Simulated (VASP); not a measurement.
Input of a VASP 6.6.1 run:

INCAR

```
ALGO = Fast
EDIFF = 1E-6
EDIFFG = -0.01
ENCUT = 600
GGA = PE
IBRION = 2
ISIF = 4
ISMEAR = 0
LASPH = True
LCHARG = False
LREAL = False
LWAVE = False
NELM = 100
NSW = 50
PREC = Accurate
SIGMA = 0.1
```

KPOINTS

```
k-points
0
Gamma
  15 15 14
```

The input POSCAR:

```
TiS
1.0
    3.3839947122      0.0000000000      0.0000000000
   -1.6919973561      2.9306253871      0.0000000000
    0.0000000000      0.0000000000      3.3023259357
Ti S
1 1
Direct
    0.6666666667      0.3333333333      0.0000000000
    0.0000000000      0.0000000000      0.5000000000
```

Potentials or basis: VASP PAW PBE potentials, release 64 (Ti_sv, S).

Launch:

```console
$ cat potpaw_PBE.64/Ti_sv/POTCAR potpaw_PBE.64/S/POTCAR > POTCAR
$ mpirun -np 1 vasp_std > vasp.out
```

Question: Predict the band gap on the k mesh.

Answer: None (metal or under the smearing width).

Final structure:
```
CELL_PARAMETERS angstrom
3.39077 0.00000 0.00000
-1.69539 2.93650 0.00000
0.00000 0.00000 3.28913
ATOMIC_POSITIONS crystal
Ti 0.66667 0.33333 0.00000
S 0.00000 0.00000 0.50000
```

Timing: the PBE cell relaxation behind this (2 atoms in its input) took 2.9 min (wall time) on one MPI rank of Intel Xeon 6975P-C (Granite Rapids). The host was shared with other jobs, which can slow a run.
